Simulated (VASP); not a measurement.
# InP (P6_3mc) in VASP: single point with HSE06

Aim: the single point of InP with HSE06.

Everything below comes from runs of VASP 6.6.1. Logs are shortened: lines on timing, memory, paths and dates and some standing lists are left out, and cuts for length are marked.

**1. The structure**

Symmetry: P6_3mc, No. 186, hexagonal system. The conventional cell has a = 4.149 Å, b = 4.149 Å, c = 6.810 Å, α = 90.00°, β = 90.00°, γ = 120.00°. In (site symmetry 3m) is surrounded by 4 P at 2.54 to 2.55 Å. P (site symmetry 3m) has 4 In at 2.54 to 2.55 Å as nearest neighbours.

Measurements of this composition are mostly on another form, of space group No. 216.

**2. Single point, HSE06**

POSCAR reads:

```
InP
1.0
    4.1493500000      0.0000000000      0.0000000000
   -2.0746700000      3.5934400000      0.0000000000
    0.0000000000      0.0000000000      6.8104200000
In P
2 2
Direct
    0.6666700000      0.3333300000      0.5001700000
    0.3333300000      0.6666700000      0.0001700000
    0.6666700000      0.3333300000      0.8748300000
    0.3333300000      0.6666700000      0.3748300000
```

INCAR.step1 reads:

```
SYSTEM = InP
  PREC = Accurate
  ENCUT = 520
  EDIFF = 1E-5
  ISMEAR = 0
  SIGMA = 0.02
  LREAL = .FALSE.
  LASPH = .TRUE.
  NELM = 60
  ALGO = Normal
  ISIF = 2
  LWAVE = .TRUE.
  LCHARG = .FALSE.
  GGA = PE
```

INCAR.step2 reads:

```
SYSTEM = InP
  PREC = Accurate
  ENCUT = 520
  EDIFF = 1E-7
  ISMEAR = 0
  SIGMA = 0.02
  LREAL = .FALSE.
  LASPH = .TRUE.
  NELM = 60
  ALGO = Normal
  ISIF = 2
  LWAVE = .FALSE.
  LCHARG = .FALSE.
  GGA = PE
  LHFCALC = .TRUE.
  HFSCREEN = 0.2
  PRECFOCK = Fast
  ISTART = 1
```

KPOINTS reads:

```
regular mesh
0
G
  6 6 4
  0 0 0
```

Potentials or basis: VASP PAW PBE potentials, release 64 (In_d, P).

On the command line:

```console
$ cat potpaw_PBE.64/In_d/POTCAR potpaw_PBE.64/P/POTCAR > POTCAR
$ cp INCAR.step1 INCAR
$ mpirun -np 1 vasp_std > vasp.out
$ cp INCAR.step2 INCAR
$ mpirun -np 1 vasp_std > vasp.out
```

OUTCAR:

```text
SYSTEM = InP
   PREC = Accurate
   ENCUT = 520
   EDIFF = 1E-7
   ISMEAR = 0
   LREAL = .FALSE.
   LASPH = .TRUE.
   NELM = 60
   ISIF = 2
   GGA = PE
   LHFCALC = .TRUE.
   HFSCREEN = 0.2
   PRECFOCK = Fast
   ISTART = 1

 ion  position               nearest neighbor table
   1  0.667  0.333  0.500-   4 2.54   4 2.54   4 2.54   3 2.55
   2  0.333  0.667  0.000-   3 2.54   3 2.54   3 2.54   4 2.55
   3  0.667  0.333  0.875-   2 2.54   2 2.54   2 2.54   1 2.55
   4  0.333  0.667  0.375-   1 2.54   1 2.54   1 2.54   2 2.55

  LATTYP: Found a hexagonal cell.
 ALAT       =     4.1493500000
 C/A-ratio  =     1.6413221348

  Lattice vectors:

 A1 = (   4.1493500000,   0.0000000000,   0.0000000000)
 A2 = (  -2.0746700000,   3.5934400000,   0.0000000000)
 A3 = (   0.0000000000,   0.0000000000,   6.8104200000)

Analysis of symmetry for initial positions (statically):
=====================================================================
 Subroutine PRICEL returns:
 Original cell was already a primitive cell.

 Routine SETGRP: Setting up the symmetry group for a
 hexagonal supercell.

 Subroutine GETGRP returns: Found  4 space group operations
 (whereof  2 operations were pure point group operations)
 out of a pool of 24 trial point group operations.

The static configuration has the point symmetry C_1h.
 The point group associated with its full space group is C_2v.

Analysis of symmetry for dynamics (positions and initial velocities):
=====================================================================
 Subroutine PRICEL returns:
 Original cell was already a primitive cell.

 Routine SETGRP: Setting up the symmetry group for a
 hexagonal supercell.

 Subroutine GETGRP returns: Found  4 space group operations
 (whereof  2 operations were pure point group operations)
 out of a pool of 24 trial point group operations.

The dynamic configuration has the point symmetry C_1h.
 The point group associated with its full space group is C_2v.

 Subroutine INISYM returns: Found  4 space group operations
 (whereof  2 operations are pure point group operations),
 and found     1 'primitive' translations

----------------------------------------------------------------------------------------

                                     Primitive cell

  volume of cell :     101.5464

  direct lattice vectors                    reciprocal lattice vectors
     4.149350000  0.000000000  0.000000000     0.241001603  0.139142102  0.000000000
    -2.074670000  3.593440000  0.000000000     0.000000000  0.278284875  0.000000000
     0.000000000  0.000000000  6.810420000     0.000000000  0.000000000  0.146833822

  length of vectors
     4.149350000  4.149345327  6.810420000     0.278284561  0.278284875  0.146833822

  position of ions in fractional coordinates (direct lattice)
     0.666670000  0.333330000  0.500170000
     0.333330000  0.666670000  0.000170000
     0.666670000  0.333330000  0.874830000
     0.333330000  0.666670000  0.374830000

  ion indices of the primitive-cell ions
   primitive index   ion index
                 1           1
                 2           2
                 3           3
                 4           4

----------------------------------------------------------------------------------------

 KPOINTS: regular mesh

Automatic generation of k-mesh.
 Grid dimensions read from file:
 generate k-points for:    6    6    4

 Generating k-lattice:

  Cartesian coordinates                     Fractional coordinates (reciprocal lattice)
     0.040166934  0.023190350  0.000000000     0.166666667  0.000000000  0.000000000
     0.000000000  0.046380812  0.000000000     0.000000000  0.166666667  0.000000000
     0.000000000  0.000000000  0.036708456     0.000000000  0.000000000  0.250000000

  Length of vectors
     0.046380760  0.046380812  0.036708456

  Shift w.r.t. Gamma in fractional coordinates (k-lattice)
     0.000000000  0.000000000  0.000000000

 Subroutine IBZKPT returns following result:
 ===========================================

 Found     39 irreducible k-points:

 Following reciprocal coordinates:
            Coordinates               Weight
  0.000000  0.000000  0.000000      1.000000
  0.166667 -0.000000  0.000000      4.000000
 -0.166667  0.166667  0.000000      2.000000
  0.333333 -0.000000  0.000000      4.000000
 -0.333333  0.333333  0.000000      2.000000
  0.500000 -0.000000  0.000000      2.000000
[... 16 lines left out ...]
  0.333333  0.166667  0.250000      8.000000
 -0.166667  0.500000  0.250000      8.000000
 [... further k-points ...]
   k-points           NKPTS =     39   k-points in BZ     NKDIM =    144   number of bands    NBANDS=     22
   number of dos      NEDOS =    301   number of ions     NIONS =      4
   total plane-waves  NPLWV =  55296
   dimension x,y,z NGX =    32 NGY =   32 NGZ =   54
   dimension x,y,z NGXF=    64 NGYF=   64 NGZF=  108
   ions per type =               2   2
   NGX,Y,Z   is equivalent  to a cutoff of  12.82, 12.82, 13.18 a.u.
   NGXF,Y,Z  is equivalent  to a cutoff of  25.64, 25.64, 26.36 a.u.
 SYSTEM =  InP
   PREC   = accura    normal or accurate (medium, high low for compatibility)
   ISTART =      1    job   : 0-new  1-cont  2-samecut
   ICHARG =      0    charge: 1-file 2-atom 10-const
   ISPIN  =      1    spin polarized calculation?
   LNONCOLLINEAR =      F non collinear calculations
   LSORBIT =      F    spin-orbit coupling
   LASPH  =      T    aspherical Exc in radial PAW
   ENCUT  =  520.0 eV  38.22 Ry    6.18 a.u.   7.72  7.72 12.66*2*pi/ulx,y,z
   NELM   =     60;   NELMIN=  2; NELMDL=  0     # of ELM steps
   EDIFF  = 0.1E-06   stopping-criterion for ELM
   LREAL  =      F    real-space projection
   EDIFFG = 0.1E-05   stopping-criterion for IOM
   NSW    =      0    number of steps for IOM
   IBRION =     -1    ionic relax: 0-MD 1-quasi-New 2-CG
   NFREE  =      0    steps in history (QN), initial steepest desc. (CG)
   ISIF   =      2    stress and relaxation
   ISYM   =      3    0-nonsym 1-usesym 2-fastsym
   POTIM  = 0.5000    time-step for ionic-motion
   TEBEG  =    0.0;   TEEND  =   0.0 temperature during run
   PSTRESS=    0.0 pullay stress
   NELECT =      36.0000    total number of electrons
   NUPDOWN=      -1.0000    fix difference up-down
   EMIN   =  10.00;   EMAX   =-10.00  energy-range for DOS
   EFERMI =   0.00;   METHOD = LEGACY
   ISMEAR =     0;   SIGMA  =   0.02  broadening in eV -4-tet -1-fermi 0-gaus
   EFERMI_NEDOS =   21; number of points for ismear=-14 and -15
   IALGO  =     38    algorithm
   IMIX   =      1    mixing-type and parameters
     AMIX     =   0.40;   BMIX     =  1.00
     AMIX_MAG =   1.60;   BMIX_MAG =  1.00
  volume/ion in A,a.u.               =      25.39       171.32
  Fermi-wavevector in a.u.,A,eV,Ry     =   1.158655  2.189541 18.265574  1.342482
  Thomas-Fermi vector in A             =   2.295255
   LORBIT       =      0    0 simple, 1 ext, 2 COOP (PROOUT), +10 PAW based schemes
   GGA     = PE    functional components
   LHFCALC =     T    Hartree Fock is set to
   PRECFOCK=fast      Normal, Fast or Accurate (Low or Medium for compatibility)
   ENCUT4O =  -1.0   cutoff for four orbital integrals eV
   NKREDX  =     1    reduce k-point grid by
   NKREDY  =     1    reduce k-point grid by
   NKREDZ  =     1    reduce k-point grid by
   AEXX    =    0.2500 exact exchange contribution
   HFSCREEN=    0.2000 screening length (either q_TF or 0.3 A-1)
   HFSCREENC=   0.2000 screening length for correlation (either q_TF or 0.3 A-1)
   ENCUTFOCK=  -1.0 apply spherical cutoff to Coloumb kernel
   IVDW    =     0    specifies the selected vdW correction
   LEPSILON=     F    determine dielectric tensor
   LRPA    =     F    only Hartree local field effects (RPA)
 non-spin polarized calculation
 Gauss-broadening in eV      SIGMA  =   0.02
  energy-cutoff  :      520.00
  volume of cell :      101.55
 maximum number of plane-waves:      2774
  NGX = 18; NGY = 18; NGZ = 30

 number of electron      36.0000004 magnetization

 Free energy of the ion-electron system (eV)
  ---------------------------------------------------
  ext. energy  EPLUGINS =         0.00000000
  ---------------------------------------------------
  free energy    TOTEN  =       -20.02103602 eV

  energy without entropy =      -20.02103602  energy(sigma->0) =      -20.02103602

 E-fermi :   4.8035     XC(G=0):  -7.6829

 val. band max:        4.7151818479   @ k =   0.0000   0.0000   0.0000
 cond. band min:       6.2419788176   @ k =   0.0000   0.0000   0.0000
 fundamental gap:      1.5267969698
 Fermi energy:         4.8034604237

 k-point     1 :       0.0000    0.0000    0.0000
  band No.  band energies     occupation
      1     -11.3228      2.00000
      2     -11.2090      2.00000
      3     -11.2021      2.00000
      4     -11.2020      2.00000
      5     -11.1789      2.00000
      6     -11.1789      2.00000
[... 14 lines left out ...]
     21       9.4980      0.00000
     22       9.4982      0.00000

 k-point     2 :       0.1667   -0.0000    0.0000
  band No.  band energies     occupation
      1     -11.3377      2.00000
      2     -11.2350      2.00000
      3     -11.1965      2.00000
      4     -11.1896      2.00000
      5     -11.1628      2.00000
      6     -11.1626      2.00000
[... 14 lines left out ...]
     21       9.3184      0.00000
     22      10.0117      0.00000

 k-point     3 :      -0.1667    0.1667    0.0000
  band No.  band energies     occupation
      1     -11.3378      2.00000
      2     -11.2350      2.00000
      3     -11.1965      2.00000
      4     -11.1896      2.00000
      5     -11.1628      2.00000
      6     -11.1626      2.00000
[... 14 lines left out ...]
     21       9.3184      0.00000
     22      10.0142      0.00000
[... 476 lines left out ...]
 k-point    23 :       0.3333    0.1667    0.2500
  band No.  band energies     occupation
      1     -11.3608      2.00000
      2     -11.3290      2.00000
      3     -11.1653      2.00000
      4     -11.1567      2.00000
      5     -11.1338      2.00000
      6     -11.1282      2.00000
[... 14 lines left out ...]
     21       9.3538      0.00000
     22       9.9190      0.00000

 k-point    24 :      -0.1667    0.5000    0.2500
  band No.  band energies     occupation
      1     -11.3608      2.00000
      2     -11.3290      2.00000
      3     -11.1653      2.00000
      4     -11.1567      2.00000
      5     -11.1338      2.00000
      6     -11.1282      2.00000
[... 14 lines left out ...]
     21       9.3538      0.00000
     22       9.9189      0.00000

 [... further k-points ...]

------------------------ aborting loop because EDIFF is reached ----------------------------------------

  FORCE on cell =-STRESS in cart. coord.  units (eV):
  Direction    XX          YY          ZZ          XY          YZ          ZX
  --------------------------------------------------------------------------------------
  -------------------------------------------------------------------------------------
  Total        0.4684475      0.4673883      0.3791076     -0.0009161      0.0000000      0.0000000
  in kB        7.3910675      7.3743550      5.9814805     -0.0144543      0.0000000      0.0000000
  external PRESSURE =       6.9156343 kB  Pullay stress =       0.0000000 kB

 VOLUME and BASIS-vectors are now :
 -----------------------------------------------------------------------------
  energy-cutoff  :      520.00
  volume of cell :      101.55
      direct lattice vectors                 reciprocal lattice vectors
     4.149350000  0.000000000  0.000000000     0.241001603  0.139142102  0.000000000
    -2.074670000  3.593440000  0.000000000     0.000000000  0.278284875  0.000000000
     0.000000000  0.000000000  6.810420000     0.000000000  0.000000000  0.146833822

 POSITION                                       TOTAL-FORCE (eV/Angst)
 -----------------------------------------------------------------------------------
      2.07470      1.19780      3.40637        -0.000320      0.000185      0.002839
     -0.00002      2.39564      0.00116         0.000320     -0.000185      0.002839
      2.07470      1.19780      5.95796        -0.000335      0.000193     -0.002839
     -0.00002      2.39564      2.55275         0.000335     -0.000193     -0.002839
 -----------------------------------------------------------------------------------
    total drift:                               -0.000013      0.000004      0.000058

  FREE ENERGIE OF THE ION-ELECTRON SYSTEM (eV)
  ---------------------------------------------------
  free  energy   TOTEN  =       -20.0210360161 eV

  energy  without entropy=      -20.0210360161  energy(sigma->0) =      -20.02103602
```

Wall time 3.1 h (1 thread of Intel Xeon Platinum 8488C (Sapphire Rapids), shared host); peak memory 0.42 GiB.

Results:

```yaml
Free_energy: -20.0210 eV
Pressure: 0.7 GPa
Band_gap_on_the_k_mesh: 1.53 eV, direct
```

Forces on the atoms (eV/Å):
```
In   0.000  0.000  0.003
In   0.000  0.000  0.003
P    0.000  0.000 -0.003
P    0.000  0.000 -0.003
```

Levels at points of the mesh, in eV from the valence-band top:
```csv
k point,band 14,band 15,band 16,band 17,band 18,band 19,band 20,band 21,band 22
"(0.00, 0.00, 0.00)",-1.13,-1.13,-0.11,0.00,0.00,1.53,1.97,4.78,4.78
"(0.50, 0.00, 0.00)",-5.30,-3.80,-2.55,-2.10,-1.10,2.54,3.37,4.40,5.63
"(0.50, 0.50, 0.00)",-5.30,-3.80,-2.55,-2.10,-1.10,2.54,3.37,4.40,5.63
"(0.00, 0.00, 0.50)",-3.74,-0.62,-0.62,-0.62,-0.62,2.60,2.60,5.41,5.41
"(0.50, 0.00, 0.50)",-6.20,-1.96,-1.96,-1.92,-1.92,2.48,2.48,4.06,4.06
"(0.50, 0.50, 0.50)",-6.20,-1.96,-1.96,-1.92,-1.92,2.48,2.48,4.06,4.06
```

Caveat: the PAW data sets were made with another functional, which shifts forces and pressure a little; spin-orbit coupling is left out, which moves the levels of the heavy elements.
